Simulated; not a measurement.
# Be3N2 (P-3m1): reference runs

How does Be3N2 come out in PBE? The cell is run as given and disturbed.

Everything below comes from runs of the program. Logs are shortened: lines on timing, memory, paths and dates and some standing lists are left out, and cuts for length are marked.

**1. Starting point**

The structure is trigonal, space group P-3m1 (No. 164). Conventional cell: a = 2.818 Å, b = 2.818 Å, c = 4.667 Å, α = 90.00°, β = 90.00°, γ = 120.00°. Around N (site symmetry 3m) lie 4 Be at 1.69 to 1.85 Å. Be (site symmetry 3m) is surrounded by 4 N at 1.69 to 1.85 Å. Be (site symmetry -3m) has 6 N at 2.01 Å and 6 Be at 2.31 Å as nearest neighbours.

The cell comes from a database or a generator and needn't be the stable form of this composition.

**2. Single point, PBE**

Input file input.yaml:

```yaml
crystal:
  lattice:
    - [2.817777714, 0.0, 0.0]
    - [-1.408888857, 2.4402670826, 0.0]
    - [0.0, 0.0, 4.667022]
  atoms:
    - { symbol: "N", position: [0.6666666667, 0.3333333333, 0.252942] }
    - { symbol: "N", position: [0.3333333333, 0.6666666667, 0.747058] }
    - { symbol: Be, position: [0.3333333333, 0.6666666667, 0.350367] }
    - { symbol: Be, position: [0.6666666667, 0.3333333333, 0.649633] }
    - { symbol: Be, position: [0.0, 0.0, 0.0] }
hamiltonian:
  xc: pbe
  pseudopotentials: { kind: paw }
kpoints:
  mp_grid: { grid: [11, 11, 6] }
scf:
  occupations: { method: fermi_dirac, width: 0.05 }
output:
  forces: true
  stress: true
  eigenvalues: true
```

Potentials or basis: built-in PAW.

Run with:

```bash
$ dft run input.yaml --threads 2 --pin off --max-ram 5120MiB --backend cpu --events-out ev --progress --plain --runs-dir out
```

Log:

```text
Warning: RAYON_NUM_THREADS=2 ignored (pool sized by the plan → 2); use --threads N
Engine: dft, x86_64-unknown-linux-gnu
Pseudopotentials: kind: paw
Pseudopotential: N, paw, valence charge 5, recommended cutoff 420 eV (normal), N.paw
Pseudopotential: Be, paw, valence charge 2, recommended cutoff 420 eV (normal), Be.paw
Functional definition: PBE
  parameter kappa = 0.804
  parameter beta = 0.06672455060314922
  exchange = pbe_x(kappa = kappa, mu = beta*pi^2/3)
  correlation = pbe_c(beta = beta)
Crystal: 5 atoms, lattice volume = 32.091 Å³
Basis set: ecut = 420 eV, 627 PW (Γ), exchange–correlation on 40×40×64 points (8 copies of the dense FFT grid, shifted against one another)
Bands: 13, of which v1, the nominal top of the filled ones, is band 8 counted from 1 (7 counted from 0)
Symmetry: 12 space group operations
Space group: P-3m1 (ITA 164), of the structure as read, at distance tolerance 3.2e-5 Å
k-points: 84 of 726
Non-local potential: N, projectors of the file, l = 0: 2, l = 1: 2, l = 2: 1
Non-local potential: Be, projectors of the file, l = 0: 2, l = 1: 2, l = 2: 1
PAW form: soft (Blöchl's): semilocal exchange-correlation on the pseudo side does not see the compensation charge
PAW one-centre angular grid: N, 110 points (default); XC on 64 Gauss nodes
PAW one-centre angular grid: Be, 110 points (default); XC on 64 Gauss nodes
Initial density: superposition of atomic densities (neutral atoms: chi_scale 0, normalization atom), corrected by the library's trained network
Initial wavefunctions: pseudopotential atomic-orbital guess
Functional: x = pbe(κ = 0.804, μ = 0.2195149727645171), c = pbe(β = 0.06672455060314922)
SCF iter   1: F=—  HF=-1050.531828 eV  |F-HF|=—  |Δ(HF+E_count)|=         —  Δρ=2.35e-3  dr2=3.92e-3  ethr=1.77e-3  ⟨swp⟩=5.5  Hψ=6716  notcnv=0
preconditioner: auto → none  [insulator: Δε(μ)=4.292 eV  Ē_g=14.935 eV  σ=0.050 eV  W_gap=1.00  n_scr=2 (ndim 8)  ℏωp=26.2 eV  f_vac=0.000  D(μ)=0.00/eV (n_scr^D=0)  ε∞_Penn≈4.1]
SCF iter   2: F=—  HF=-1050.531231 eV  |F-HF|=—  |Δ(HF+E_count)|=   5.97e-4  Δρ=1.04e-3  dr2=2.49e-4  ethr=2.45e-5  ⟨swp⟩=2.5  Hψ=2346  notcnv=0
SCF iter   3: F=—  HF=-1050.531195 eV  |F-HF|=—  |Δ(HF+E_count)|=   3.61e-5  Δρ=5.12e-4  dr2=3.68e-5  ethr=1.55e-6  ⟨swp⟩=2.1  Hψ=1419  notcnv=0
automatic band count: iteration 3 solves 12 bands in place of 13: the levels show a gap, and the empty bands left out lie too high to hold charge; the band table lists the bands solved (type scf.n_extra_bands for more)
SCF iter   4: F=—  HF=-1050.531223 eV  |F-HF|=—  |Δ(HF+E_count)|=   2.84e-5  Δρ=1.85e-4  dr2=5.23e-6  ethr=2.30e-7  ⟨swp⟩=2.0  Hψ=1599  notcnv=0
SCF iter   5: F=—  HF=-1050.531223 eV  |F-HF|=—  |Δ(HF+E_count)|=   7.20e-7  Δρ=3.47e-5  dr2=1.72e-7  ethr=3.27e-8  ⟨swp⟩=2.0  Hψ=1572  notcnv=0
SCF iter   6: F=-1050.531223 eV  HF=-1050.531223 eV  |F-HF|=1.05e-9  |Δ(HF+E_count)|=   1.41e-8  Δρ=3.26e-6  dr2=1.24e-9  ethr=6.25e-10  ⟨swp⟩=4.0  Hψ=3214  notcnv=0
SCF 1 converged in 6 iterations: F = -1050.531223 eV  dr2 = 1.24e-9
SCF converged after 6 iterations
Free energy (F): -1050.531223 eV
Harris-Foulkes:  -1050.531223 eV  (|F-HF|=1.05e-9)
Internal energy: -1050.531223 eV  (E = F + TS)
E sigma→0 (E₀):  -1050.531223 eV
Fermi energy:    11.355601 eV
--- Per-component energies (eV) ---
  E_band       = 42.215707
  E_kinetic    = 332.684130
  E_local      = -371.920003  (includes V_loc(G=0)·N_el)
  E_nonlocal   = 103.768738
  E_hartree    = 119.971478
  E_xc         = -182.571661
  E_vxc        = -219.370318  (∫ρ·V_xc dr)
  E_paw        = -433.627506  (= ΣΔE_a)
  E_vpaw       = -42.889849  (= ΣTr[D̂ρ^β])
  E_aug_tail   = 0.000196  (compensation charges beyond the density's cutoff)
  E_ewald      = -618.836594
  E_smearing   = -0.000000  (= −TS)
  E_closure    = 0.000000  (closes the sum)
  Σ components = -1050.531223   (vs F -1050.531223, Δ=0.00e0)
--- Forces (eV/Å), atoms counted from 1 ---
  atom   1  N     -0.00000000    -0.00000000    -0.02047641
  atom   2  N      0.00000000     0.00000000     0.02047641
  atom   3  Be     0.00000000    -0.00000000     0.00188200
  atom   4  Be     0.00000000     0.00000000    -0.00188200
  atom   5  Be    -0.00000000    -0.00000000     0.00000000
  max |Σ_I F_I| component: 2.17e-19 eV/Å
--- Stress (GPa, compression-positive) ---
        0.228525       0.000000       0.000000
        0.000000       0.228525       0.000000
        0.000000       0.000000       0.202238
  P = ⅓ Tr σ = 0.2198 GPa (2.198 kbar)
--- Band table (eV; the first three rows and the last of 84) ---
  k-point 0: bands = ["-7.9006", "-5.3246", "0.9789", "7.7411", "7.7411", "8.8486", "8.8486", "9.1599", "15.5411", "16.3441", "17.5737", "17.5737"]
  k-point 1: bands = ["-7.7862", "-5.6088", "1.5030", "7.7876", "7.7876", "8.4131", "8.8082", "8.8082", "15.8613", "16.4299", "17.4555", "17.4555"]
  k-point 2: bands = ["-7.4520", "-6.2366", "2.8175", "6.7509", "7.8965", "7.8965", "8.7107", "8.7107", "15.8931", "17.2541", "17.2541", "17.2660"]
  k-point 83: bands = ["-4.6937", "-4.6765", "2.0915", "2.9041", "3.2201", "3.8310", "7.5703", "7.8229", "15.3703", "15.8613", "17.1232", "18.4141"]
```

Run time: 2.2 s. Hardware: 2 threads of Intel Xeon at 2.50GHz (Skylake/Cascade Lake), shared host; peak memory 0.34 GiB.

Results:

| Quantity | Value |
| --- | --- |
| Free energy | -1050.5312 eV |
| Pressure | 0.2 GPa |
| Largest force | 0.020 eV/Å |
| Band gap on the k mesh | 4.29 eV, indirect (least direct gap 6.04 eV) |

Forces on the atoms (eV/Å):
```
N    0.000  0.000 -0.020
N    0.000  0.000  0.020
Be   0.000  0.000  0.002
Be   0.000  0.000 -0.002
Be   0.000  0.000  0.000
```

Levels at points of the mesh, in eV from the valence-band top:
```tsv
k point	band 5	band 6	band 7	band 8	band 9	band 10	band 11	band 12
(0.00, 0.00, 0.00)	-1.47	-0.36	-0.36	-0.05	6.33	7.14	8.37	8.37
(0.00, 0.00, -0.50)	-1.24	-1.24	-0.56	-0.56	6.63	7.96	7.96	8.83
```

Caveat: odd divisions of the mesh miss points on the zone boundary, where band edges often lie, so the gap on the mesh can be too wide; the pressure holds a Pulay correction of +0.5 GPa for the finite cutoff.

**3. Single point, PBE (atoms moved at random, drawn with an rms of 0.05 Å)**

Input file input.yaml:

```yaml
crystal:
  lattice:
    - [2.817777714, 0.0, 0.0]
    - [-1.408888857, 2.4402670826, 0.0]
    - [0.0, 0.0, 4.667022]
  atoms:
    - { symbol: "N", position: [0.65619, 0.318613, 0.268357] }
    - { symbol: "N", position: [0.3414, 0.677774, 0.747058] }
    - { symbol: Be, position: [0.348587, 0.662524, 0.357636] }
    - { symbol: Be, position: [0.679749, 0.347206, 0.656223] }
    - { symbol: Be, position: [-0.015559, -0.008685, -0.005905] }
hamiltonian:
  xc: pbe
  pseudopotentials: { kind: paw }
kpoints:
  mp_grid: { grid: [11, 11, 6] }
scf:
  occupations: { method: fermi_dirac, width: 0.05 }
output:
  forces: true
  stress: true
  eigenvalues: true
```

Potentials or basis: built-in PAW.

Run with:

```bash
$ dft run input.yaml --threads 2 --pin off --max-ram 5120MiB --backend cpu --events-out ev --progress --plain --runs-dir out
```

Log:

```text
Warning: RAYON_NUM_THREADS=2 ignored (pool sized by the plan → 2); use --threads N
[... 9 set-up lines as earlier in the session ...]
Crystal: 5 atoms, lattice volume = 32.091 Å³
Basis set: ecut = 420 eV, 627 PW (Γ), exchange–correlation on 40×40×64 points (8 copies of the dense FFT grid, shifted against one another)
Bands: 13, of which v1, the nominal top of the filled ones, is band 8 counted from 1 (7 counted from 0)
Symmetry: 1 space group operations
Space group: P1 (ITA 1), of the structure as read, at distance tolerance 3.2e-5 Å
k-points: 364 of 726 (time reversal used)
[... 8 set-up lines as earlier in the session ...]
SCF iter   1: F=—  HF=-1050.441302 eV  |F-HF|=—  |Δ(HF+E_count)|=         —  Δρ=2.55e-3  dr2=3.39e-3  ethr=1.77e-3  ⟨swp⟩=5.5  Hψ=29222  notcnv=0
preconditioner: auto → none  [insulator: Δε(μ)=4.251 eV  Ē_g=14.860 eV  σ=0.050 eV  W_gap=1.00  n_scr=2 (ndim 8)  ℏωp=26.2 eV  f_vac=0.000  D(μ)=0.00/eV (n_scr^D=0)  ε∞_Penn≈4.1]
SCF iter   2: F=—  HF=-1050.440935 eV  |F-HF|=—  |Δ(HF+E_count)|=   3.67e-4  Δρ=1.07e-3  dr2=2.18e-4  ethr=2.12e-5  ⟨swp⟩=2.2  Hψ=10366  notcnv=0
SCF iter   3: F=—  HF=-1050.440916 eV  |F-HF|=—  |Δ(HF+E_count)|=   1.91e-5  Δρ=5.01e-4  dr2=3.71e-5  ethr=1.36e-6  ⟨swp⟩=2.2  Hψ=6118  notcnv=0
automatic band count: iteration 3 solves 12 bands in place of 13: the levels show a gap, and the empty bands left out lie too high to hold charge; the band table lists the bands solved (type scf.n_extra_bands for more)
SCF iter   4: F=—  HF=-1050.440936 eV  |F-HF|=—  |Δ(HF+E_count)|=   1.97e-5  Δρ=6.50e-5  dr2=8.40e-7  ethr=2.32e-7  ⟨swp⟩=2.8  Hψ=7749  notcnv=0
iter 5 did not close the SCF: its close was put off for the readings that it lacked (scf_convergence_deferred on its scf_iter line)
SCF iter   5: F=-1050.440936 eV  HF=-1050.440936 eV  |F-HF|=1.29e-8  |Δ(HF+E_count)|=   2.06e-8  Δρ=1.30e-5  dr2=2.29e-8  ethr=5.25e-9  ⟨swp⟩=2.1  Hψ=6599  notcnv=0
SCF iter   6: F=-1050.440936 eV  HF=-1050.440936 eV  |F-HF|=1.33e-10  |Δ(HF+E_count)|=   1.71e-8  Δρ=1.68e-6  dr2=4.36e-10  ethr=1.43e-10  ⟨swp⟩=1.9  Hψ=14162  notcnv=0
SCF 1 converged in 6 iterations: F = -1050.440936 eV  dr2 = 4.36e-10
SCF converged after 6 iterations
Free energy (F): -1050.440936 eV
Harris-Foulkes:  -1050.440936 eV  (|F-HF|=1.33e-10)
Internal energy: -1050.440936 eV  (E = F + TS)
E sigma→0 (E₀):  -1050.440936 eV
Fermi energy:    11.332275 eV
--- Per-component energies (eV) ---
  E_band       = 41.769754
  E_kinetic    = 333.387068
  E_local      = -376.983259  (includes V_loc(G=0)·N_el)
  E_nonlocal   = 103.973476
  E_hartree    = 121.965263
  E_xc         = -182.696577
  E_vxc        = -219.523187  (∫ρ·V_xc dr)
  E_paw        = -433.744360  (= ΣΔE_a)
  E_vpaw       = -43.015288  (= ΣTr[D̂ρ^β])
  E_aug_tail   = 0.000196  (compensation charges beyond the density's cutoff)
  E_ewald      = -616.342742
  E_smearing   = -0.000000  (= −TS)
  E_closure    = 0.000000  (closes the sum)
  Σ components = -1050.440936   (vs F -1050.440936, Δ=0.00e0)
--- Forces (eV/Å), atoms counted from 1 ---
  atom   1  N      0.70199243     0.46448366    -0.83703928
  atom   2  N      0.20549904    -0.05784997     0.98374659
  atom   3  Be    -0.81317469    -0.11413854    -0.18786344
  atom   4  Be    -0.15061215    -0.35362266    -0.54378654
  atom   5  Be     0.05629426     0.06112942     0.58494895
  max |Σ_I F_I| component: 6.26e-6 eV/Å
--- Stress (GPa, compression-positive) ---
        0.688260      -1.643281      -0.531133
       -1.643259       4.470865      -2.732275
       -0.531125      -2.732295       1.933722
  P = ⅓ Tr σ = 2.3643 GPa (23.643 kbar)
--- Band table (eV; the first three rows and the last of 364) ---
  k-point 0: bands = ["-7.9556", "-5.2973", "0.9277", "7.5224", "7.6079", "8.7641", "9.0281", "9.1095", "15.4994", "16.3656", "17.3471", "17.7109"]
  k-point 1: bands = ["-7.8475", "-5.5759", "1.4491", "7.5659", "7.6365", "8.3365", "8.7534", "9.0169", "15.8005", "16.4516", "17.2954", "17.5545"]
  k-point 2: bands = ["-7.5444", "-6.1732", "2.7506", "6.7008", "7.6585", "7.7221", "8.6483", "8.9653", "15.8743", "17.0729", "17.2150", "17.3846"]
  k-point 363: bands = ["-5.8052", "-4.4491", "1.8674", "3.2540", "4.4360", "5.1262", "6.9684", "7.7188", "14.5944", "16.8889", "17.1778", "18.7068"]
```

Wall time 12 s (2 threads of Intel Xeon at 2.50GHz (Skylake/Cascade Lake), shared host); peak memory 0.48 GiB.

What came out:

| Quantity | Value |
| --- | --- |
| Free energy | -1050.4409 eV |
| Pressure | 2.4 GPa |
| Largest force | 1.187 eV/Å |
| Band gap on the k mesh | 4.24 eV, indirect (least direct gap 5.94 eV) |

Forces in eV/Å, atoms in the order of the input:
```
N    0.702  0.464 -0.837
N    0.205 -0.058  0.984
Be  -0.813 -0.114 -0.188
Be  -0.151 -0.354 -0.544
Be   0.056  0.061  0.585
```

Caveat: odd divisions of the mesh miss points on the zone boundary, where band edges often lie, so the gap on the mesh can be too wide; the pressure holds a Pulay correction of +0.5 GPa for the finite cutoff. A k mesh can miss the band edges.
